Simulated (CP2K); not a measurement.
# HgTe (Fm-3m) in CP2K: equation of state

Aim: energy against volume of HgTe in PBE, for its equilibrium volume and stiffness.

Program: CP2K 2026.2. These are calculated values, not measurements. Logs are shortened: lines on timing, memory, paths and dates and some standing lists are left out, and cuts for length are marked.

**1. Starting point**

The structure is cubic, space group Fm-3m (No. 225). Conventional cell: a = 6.360 Å, b = 6.360 Å, c = 6.360 Å, α = 90.00°, β = 90.00°, γ = 90.00°. Hg (site symmetry m-3m) has 6 Te at 3.18 Å as nearest neighbours. Te (site symmetry m-3m) has 6 Hg at 3.18 Å as nearest neighbours.

Measurements of this composition are mostly on another form, of space group No. 216.

**2. Single point, PBE, 32.16 Å³/atom**

File hgte_eos.inp:

```
&GLOBAL
  PROJECT hgte_eos
  RUN_TYPE ENERGY_FORCE
  PRINT_LEVEL LOW
&END GLOBAL
&FORCE_EVAL
  METHOD QS
  STRESS_TENSOR ANALYTICAL
  &DFT
    BASIS_SET_FILE_NAME BASIS_MOLOPT_UZH
    POTENTIAL_FILE_NAME POTENTIAL_UZH
    &MGRID
      CUTOFF 450
      REL_CUTOFF 60
      NGRIDS 4
    &END MGRID
    &QS
      METHOD GPW
      EPS_DEFAULT 1.0E-10
    &END QS
    &KPOINTS
      SCHEME MONKHORST-PACK 7 7 7
      GAMMA_CENTERED T
      SYMMETRY T
      SYMMETRY_BACKEND SPGLIB
    &END KPOINTS
    &SCF
      SCF_GUESS ATOMIC
      EPS_SCF 1.0E-6
      MAX_SCF 100
      ADDED_MOS 10
      CHOLESKY OFF
      EPS_EIGVAL 1.0E-7
      &DIAGONALIZATION ON
        ALGORITHM STANDARD
      &END DIAGONALIZATION
      &MIXING ON
        METHOD BROYDEN_MIXING
        ALPHA 0.4
        BETA 1.5
        NBUFFER 8
      &END MIXING
      &SMEAR ON
        METHOD FERMI_DIRAC
        ELECTRONIC_TEMPERATURE [K] 580.226
      &END SMEAR
    &END SCF
    &XC
      &XC_FUNCTIONAL
        &GGA_X_PBE
        &END GGA_X_PBE
        &GGA_C_PBE
        &END GGA_C_PBE
      &END XC_FUNCTIONAL
    &END XC
    &PRINT
      &KPOINTS ON
      &END KPOINTS
      &MULLIKEN ON
      &END MULLIKEN
      &MO ON
        ENERGIES T
        OCCUPATION_NUMBERS T
        &EACH
          QS_SCF 0
        &END EACH
        ADD_LAST NUMERIC
      &END MO
    &END PRINT
  &END DFT
  &SUBSYS
    &CELL
      A 4.4971991283 0.0000000000 0.0000000000
      B 2.2485995642 3.8946886910 0.0000000000
      C 2.2485995642 1.2982295637 3.6719477120
      PERIODIC XYZ
    &END CELL
    &COORD
      Hg  0.0000000000 0.0000000000 0.0000000000
      Te  4.4971991284 2.5964591274 1.8359738560
    &END COORD
    &KIND Hg
      BASIS_SET TZVP-MOLOPT-PBE-GTH-q12
      POTENTIAL GTH-PBE-q12
    &END KIND
    &KIND Te
      BASIS_SET TZVP-MOLOPT-PBE-GTH-q6
      POTENTIAL GTH-PBE-q6
    &END KIND
    &PRINT
      &ATOMIC_COORDINATES ON
      &END ATOMIC_COORDINATES
      &CELL ON
      &END CELL
    &END PRINT
  &END SUBSYS
  &PRINT
    &FORCES ON
    &END FORCES
    &STRESS_TENSOR ON
    &END STRESS_TENSOR
  &END PRINT
&END FORCE_EVAL
```

Potentials or basis: POTENTIAL_UZH Hg GTH-PBE-q12, Te GTH-PBE-q6; TZVP-MOLOPT-PBE-GTH basis.

Started as:

```bash
> OMP_NUM_THREADS=1 cp2k.psmp -i hgte_eos.inp -o hgte_eos.out
```

hgte_eos.out:

```text

 CP2K| version string:                                       CP2K version 2026.2
 CP2K| Input file name                                              hgte_eos.inp

 GLOBAL| Force Environment number                                              1
 GLOBAL| Basis set file name                                    BASIS_MOLOPT_UZH
 GLOBAL| Potential file name                                       POTENTIAL_UZH
 GLOBAL| MM Potential file name                                     MM_POTENTIAL
 GLOBAL| Coordinate file name                                      __STD_INPUT__
 GLOBAL| Method name                                                        CP2K
 GLOBAL| Project name                                                   hgte_eos
 GLOBAL| Run type                                                   ENERGY_FORCE
 GLOBAL| FFT library                                                       FFTW3
[... 8 lines left out ...]
 GLOBAL| CPU model name                                                  UNKNOWN

 CELL| Volume [angstrom^3]:                                            64.314864
 CELL| Vector a [angstrom]:       4.497     0.000     0.000   |a| =     4.497199
 CELL| Vector b [angstrom]:       2.249     3.895     0.000   |b| =     4.497199
 CELL| Vector c [angstrom]:       2.249     1.298     3.672   |c| =     4.497199
 CELL| Angle (b,c), alpha [degree]:                                    60.000000
 CELL| Angle (a,c), beta  [degree]:                                    60.000000
 CELL| Angle (a,b), gamma [degree]:                                    60.000000
 CELL| Numerically orthorhombic:                                              NO
 CELL| Periodicity                                                           XYZ

 CELL_REF| Volume [angstrom^3]:                                        64.314864
 CELL_REF| Vector a [angstrom     4.497     0.000     0.000   |a| =     4.497199
 CELL_REF| Vector b [angstrom     2.249     3.895     0.000   |b| =     4.497199
 CELL_REF| Vector c [angstrom     2.249     1.298     3.672   |c| =     4.497199
 CELL_REF| Angle (b,c), alpha [degree]:                                60.000000
 CELL_REF| Angle (a,c), beta  [degree]:                                60.000000
 CELL_REF| Angle (a,b), gamma [degree]:                                60.000000
 CELL_REF| Numerically orthorhombic:                                          NO
 CELL_REF| Periodicity                                                       XYZ
[... 9 lines left out ...]
 TOTAL NUMBERS AND MAXIMUM NUMBERS

  Total number of            - Atomic kinds:                                   2
                             - Atoms:                                          2
                             - Shell sets:                                     2
                             - Shells:                                        17
                             - Primitive Cartesian functions:                 10
                             - Cartesian basis functions:                     58
                             - Spherical basis functions:                     51

  Maximum angular momentum of- Orbital basis functions:                        3
                             - Local part of the GTH pseudopotential:          0
                             - Non-local part of the GTH pseudopotential:      4

 MODULE QUICKSTEP: ATOMIC COORDINATES IN ANGSTROM

   Atom Kind Element         X             Y             Z       Z(eff)     Mass
[... 111 lines left out ...]
 MO|      1              -0.230370              -6.268678               2.000000
 MO|      2              -0.085460              -2.325492               2.000000
 MO|      3              -0.085460              -2.325492               2.000000
 MO|      4              -0.083399              -2.269406               2.000000
 MO|      5              -0.071052              -1.933423               2.000000
 MO|      6              -0.071052              -1.933422               2.000000
[... 236 lines left out ...]
 MO|     18               0.716007              19.483536               0.000000
 MO|     19               0.791595              21.540382               0.000000
 MO| Sum:                                                              18.020375
 MO| E(Fermi):            0.154194 a.u.          4.195837 eV
 MO| Band gap:            0.086546 a.u.          2.355042 eV

 MO| EIGENVALUES AND OCCUPATION NUMBERS FOR K POINT 11
 MO|
 MO|  Index      Eigenvalue [a.u.]        Eigenvalue [eV]             Occupation
 MO|      1              -0.228150              -6.208276               2.000000
 MO|      2              -0.082190              -2.236498               2.000000
 MO|      3              -0.076548              -2.082988               2.000000
 MO|      4              -0.074162              -2.018042               2.000000
 MO|      5              -0.069362              -1.887432               2.000000
 MO|      6              -0.061747              -1.680223               2.000000
[... 11 lines left out ...]
 MO|     18               0.722083              19.648882               0.000000
 MO|     19               0.805491              21.918521               0.000000
 MO| Sum:                                                              18.000000
 MO| E(Fermi):            0.154194 a.u.          4.195837 eV
 MO| Band gap:            0.117586 a.u.          3.199686 eV

 MO| EIGENVALUES AND OCCUPATION NUMBERS FOR K POINT 12
 MO|
 MO|  Index      Eigenvalue [a.u.]        Eigenvalue [eV]             Occupation
 MO|      1              -0.229272              -6.238817               2.000000
 MO|      2              -0.083284              -2.266285               2.000000
 MO|      3              -0.078666              -2.140611               2.000000
 MO|      4              -0.076669              -2.086269               2.000000
 MO|      5              -0.070465              -1.917459               2.000000
 MO|      6              -0.068760              -1.871066               2.000000
[... 61 lines left out ...]
 MO|     18               0.742416              20.202155               0.000000
 MO|     19               0.742416              20.202159               0.000000
 MO| Sum:                                                              17.882029
 MO| E(Fermi):            0.154194 a.u.          4.195837 eV

 [... the levels of further k-points ...]

 !-----------------------------------------------------------------------------!
                     Mulliken Population Analysis

 #  Atom  Element  Kind  Atomic population                           Net charge
       1     Hg       1         11.724830                              0.275170
       2     Te       2          6.275170                             -0.275170
 # Total charge                             18.000000                 -0.000000

 !-----------------------------------------------------------------------------!

 ENERGY| Total FORCE_EVAL ( QS ) energy [hartree]            -49.271390791465841

 FORCES| Atomic forces [hartree/bohr]
 FORCES|   Atom     x               y               z               |f|
 FORCES|      1 -3.47412822E-13 -6.53181735E-13 -4.03982495E-14   7.40927841E-13
 FORCES|      2  3.59655579E-13  9.75555477E-13  3.07863685E-13   1.08436187E-12
 FORCES| Sum     1.22427570E-14  3.22373743E-13  2.67465436E-13
 FORCES| Total atomic force                                       4.19061421E-13

 STRESS| Analytical stress tensor [bar]
 STRESS|                        x                   y                   z
 STRESS|      x       -3.35268853540E+04   1.82242519853E-03   6.78536104182E-03
 STRESS|      y        1.82242519853E-03  -3.35269161100E+04  -7.60572638254E-03
 STRESS|      z        6.78536104182E-03  -7.60572638254E-03  -3.35269051616E+04
 STRESS| 1/3 Trace                                            -3.35269022085E+04
 STRESS| Determinant                                          -3.76860207648E+13

 STRESS| Eigenvectors and eigenvalues of the analytical stress tensor [bar]
 STRESS|                        1                   2                   3
 STRESS| Eigenvalues  -3.35269206626E+04  -3.35269027191E+04  -3.35268832440E+04
 STRESS|      x          -0.137568239741     -0.268213704662      0.953486438313
 STRESS|      y           0.864052292688     -0.503119586299     -0.016861713532
 STRESS|      z           0.484240245039      0.821542506821      0.300963942310
```

Run time: 23 s. Hardware: 1 thread of Arm Neoverse V2, shared host; peak memory 0.32 GiB.

What came out:

```
Free energy            : -1340.7427 eV
Pressure               : -3.4 GPa
Band gap on the k mesh : none (metal or under the smearing width)
Mulliken charges       : Hg +0.28; Te -0.28 e
```

Caveat: Mulliken charges move with the basis; the basis of atomic orbitals isn't converged, which shifts pressures, moduli and gaps.

**3. Single point, PBE, 31.51 Å³/atom (volume scaled by 0.98)**

hgte_eos.inp: that of step 2 with these lines changed.

```diff
@@ -11,2 +11,3 @@
     POTENTIAL_FILE_NAME POTENTIAL_UZH
+    WFN_RESTART_FILE_NAME previous-RESTART.kp
     &MGRID
@@ -27,3 +28,3 @@
     &SCF
-      SCF_GUESS ATOMIC
+      SCF_GUESS RESTART
       EPS_SCF 1.0E-6
@@ -72,5 +73,5 @@
     &CELL
-      A 4.4971991283 0.0000000000 0.0000000000
-      B 2.2485995642 3.8946886910 0.0000000000
-      C 2.2485995642 1.2982295637 3.6719477120
+      A 4.4670156744 0.0000000000 0.0000000000
+      B 2.2335078372 3.8685490531 0.0000000000
+      C 2.2335078372 1.2895163511 3.6473030251
       PERIODIC XYZ
@@ -79,3 +80,3 @@
       Hg  0.0000000000 0.0000000000 0.0000000000
-      Te  4.4971991284 2.5964591274 1.8359738560
+      Te  4.4670156744 2.5790327021 1.8236515125
     &END COORD
```

Potentials or basis: POTENTIAL_UZH Hg GTH-PBE-q12, Te GTH-PBE-q6; TZVP-MOLOPT-PBE-GTH basis.

Started as:

```bash
> OMP_NUM_THREADS=1 cp2k.psmp -i hgte_eos.inp -o hgte_eos.out
```

Run time: 16 s. Hardware: 1 thread of Arm Neoverse V2, shared host; peak memory 0.31 GiB.

The run converged. Its results:

```
Free energy            : -1340.7674 eV
Pressure               : -2.8 GPa
Band gap on the k mesh : none (metal or under the smearing width)
Mulliken charges       : Hg +0.27; Te -0.27 e
```

Caveat: Mulliken charges move with the basis; the basis of atomic orbitals isn't converged, which shifts pressures, moduli and gaps.

**4. Single point, PBE, 32.80 Å³/atom (volume scaled by 1.02)**

hgte_eos.inp: that of step 3 with these lines changed.

```diff
@@ -73,5 +73,5 @@
     &CELL
-      A 4.4670156744 0.0000000000 0.0000000000
-      B 2.2335078372 3.8685490531 0.0000000000
-      C 2.2335078372 1.2895163511 3.6473030251
+      A 4.5269827720 0.0000000000 0.0000000000
+      B 2.2634913860 3.9204820830 0.0000000000
+      C 2.2634913860 1.3068273610 3.6962659552
       PERIODIC XYZ
@@ -80,3 +80,3 @@
       Hg  0.0000000000 0.0000000000 0.0000000000
-      Te  4.4670156744 2.5790327021 1.8236515125
+      Te  4.5269827720 2.6136547220 1.8481329776
     &END COORD
```

Started as:

```bash
> OMP_NUM_THREADS=1 cp2k.psmp -i hgte_eos.inp -o hgte_eos.out
```

Wall time 25 s (1 thread of Arm Neoverse V2, shared host); peak memory 0.31 GiB.

The run converged. Its results:

```yaml
Free_energy: -1340.7138 eV
Pressure: -3.8 GPa
Band_gap_on_the_k_mesh: none (metal or under the smearing width)
Mulliken_charges: Hg +0.28; Te -0.28 e
```

Caveat: Mulliken charges move with the basis; the basis of atomic orbitals isn't converged, which shifts pressures, moduli and gaps.

**5. Single point, PBE, 30.87 Å³/atom (volume scaled by 0.96)**

hgte_eos.inp: that of step 4 with these lines changed.

```diff
@@ -73,5 +73,5 @@
     &CELL
-      A 4.5269827720 0.0000000000 0.0000000000
-      B 2.2634913860 3.9204820830 0.0000000000
-      C 2.2634913860 1.3068273610 3.6962659552
+      A 4.4364187164 0.0000000000 0.0000000000
+      B 2.2182093582 3.8420513102 0.0000000000
+      C 2.2182093582 1.2806837701 3.6223207135
       PERIODIC XYZ
@@ -80,3 +80,3 @@
       Hg  0.0000000000 0.0000000000 0.0000000000
-      Te  4.5269827720 2.6136547220 1.8481329776
+      Te  4.4364187164 2.5613675402 1.8111603568
     &END COORD
```

Started as:

```bash
> OMP_NUM_THREADS=1 cp2k.psmp -i hgte_eos.inp -o hgte_eos.out
```

Run time: 27 s. Hardware: 1 thread of Arm Neoverse V2, shared host; peak memory 0.32 GiB.

Results (log left out):

```
Free energy            : -1340.7871 eV
Pressure               : -2.1 GPa
Band gap on the k mesh : none (metal or under the smearing width)
Mulliken charges       : Hg +0.25; Te -0.25 e
```

Caveat: Mulliken charges move with the basis; the basis of atomic orbitals isn't converged, which shifts pressures, moduli and gaps.

**6. Single point, PBE, 33.44 Å³/atom (volume scaled by 1.04)**

hgte_eos.inp: that of step 5 with these lines changed.

```diff
@@ -73,5 +73,5 @@
     &CELL
-      A 4.4364187164 0.0000000000 0.0000000000
-      B 2.2182093582 3.8420513102 0.0000000000
-      C 2.2182093582 1.2806837701 3.6223207135
+      A 4.5563795877 0.0000000000 0.0000000000
+      B 2.2781897939 3.9459404722 0.0000000000
+      C 2.2781897939 1.3153134908 3.7202683547
       PERIODIC XYZ
@@ -80,3 +80,3 @@
       Hg  0.0000000000 0.0000000000 0.0000000000
-      Te  4.4364187164 2.5613675402 1.8111603568
+      Te  4.5563795878 2.6306269815 1.8601341773
     &END COORD
```

Potentials or basis: POTENTIAL_UZH Hg GTH-PBE-q12, Te GTH-PBE-q6; TZVP-MOLOPT-PBE-GTH basis.

Started as:

```bash
> OMP_NUM_THREADS=1 cp2k.psmp -i hgte_eos.inp -o hgte_eos.out
```

Run time: 18 s. Hardware: 1 thread of Arm Neoverse V2, shared host; peak memory 0.31 GiB.

Results (log left out):

| Quantity | Value |
| --- | --- |
| Free energy | -1340.6812 eV |
| Pressure | -4.3 GPa |
| Band gap on the k mesh | none (metal or under the smearing width) |
| Mulliken charges | Hg +0.29; Te -0.29 e |

Caveat: Mulliken charges move with the basis; the basis of atomic orbitals isn't converged, which shifts pressures, moduli and gaps.

**7. Single point, PBE, 30.23 Å³/atom (volume scaled by 0.94)**

hgte_eos.inp: that of step 6 with these lines changed.

```diff
@@ -73,5 +73,5 @@
     &CELL
-      A 4.5563795877 0.0000000000 0.0000000000
-      B 2.2781897939 3.9459404722 0.0000000000
-      C 2.2781897939 1.3153134908 3.7202683547
+      A 4.4053937942 0.0000000000 0.0000000000
+      B 2.2026968972 3.8151829395 0.0000000000
+      C 2.2026968972 1.2717276465 3.5969889706
       PERIODIC XYZ
@@ -80,3 +80,3 @@
       Hg  0.0000000000 0.0000000000 0.0000000000
-      Te  4.5563795878 2.6306269815 1.8601341773
+      Te  4.4053937943 2.5434552930 1.7984944853
     &END COORD
```

Started as:

```bash
> OMP_NUM_THREADS=1 cp2k.psmp -i hgte_eos.inp -o hgte_eos.out
```

Run time: 30 s. Hardware: 1 thread of Arm Neoverse V2, shared host; peak memory 0.32 GiB.

Results (log left out):

| Item | Value |
| --- | --- |
| Free energy | -1340.8010 eV |
| Pressure | -1.3 GPa |
| Band gap on the k mesh | none (metal or under the smearing width) |
| Mulliken charges | Hg +0.24; Te -0.24 e |

Caveat: Mulliken charges move with the basis; the basis of atomic orbitals isn't converged, which shifts pressures, moduli and gaps.

**8. Single point, PBE, 34.09 Å³/atom (volume scaled by 1.06)**

hgte_eos.inp: that of step 7 with these lines changed.

```diff
@@ -73,5 +73,5 @@
     &CELL
-      A 4.4053937942 0.0000000000 0.0000000000
-      B 2.2026968972 3.8151829395 0.0000000000
-      C 2.2026968972 1.2717276465 3.5969889706
+      A 4.5854018962 0.0000000000 0.0000000000
+      B 2.2927009482 3.9710745287 0.0000000000
+      C 2.2927009482 1.3236915096 3.7439649704
       PERIODIC XYZ
@@ -80,3 +80,3 @@
       Hg  0.0000000000 0.0000000000 0.0000000000
-      Te  4.4053937943 2.5434552930 1.7984944853
+      Te  4.5854018963 2.6473830191 1.8719824852
     &END COORD
```

Started as:

```bash
> OMP_NUM_THREADS=1 cp2k.psmp -i hgte_eos.inp -o hgte_eos.out
```

It took 25 s on 1 thread of Arm Neoverse V2, shared host; peak memory 0.31 GiB.

Results (log left out):

```
Free energy            : -1340.6455 eV
Pressure               : -4.6 GPa
Band gap on the k mesh : none (metal or under the smearing width)
Mulliken charges       : Hg +0.30; Te -0.30 e
```

Caveat: Mulliken charges move with the basis; the basis of atomic orbitals isn't converged, which shifts pressures, moduli and gaps.

**9. Equation of state, PBE**

Potentials or basis: POTENTIAL_UZH Hg GTH-PBE-q12, Te GTH-PBE-q6; TZVP-MOLOPT-PBE-GTH basis.

This step only gathers the single runs of the series.

What came out:

| Item | Value |
| --- | --- |
| Equilibrium volume | 29.30 Å³/atom (rough: see the caveat) |
| Bulk modulus | 47 GPa (rough) |

Energy against volume, from the lowest point:
| volume (Å³/atom) | energy (meV/atom) |
| --- | --- |
| 30.228 | 0.00 |
| 30.871 | 6.97 |
| 31.514 | 16.82 |
| 32.157 | 29.15 |
| 32.801 | 43.62 |
| 33.444 | 59.91 |
| 34.087 | 77.76 |

Caveat: the minimum lies near or beyond the end of the volumes run; the basis of atomic orbitals isn't converged, which shifts pressures, moduli and gaps. The run has no spin-orbit coupling, so splittings on Hg, Te are missing.
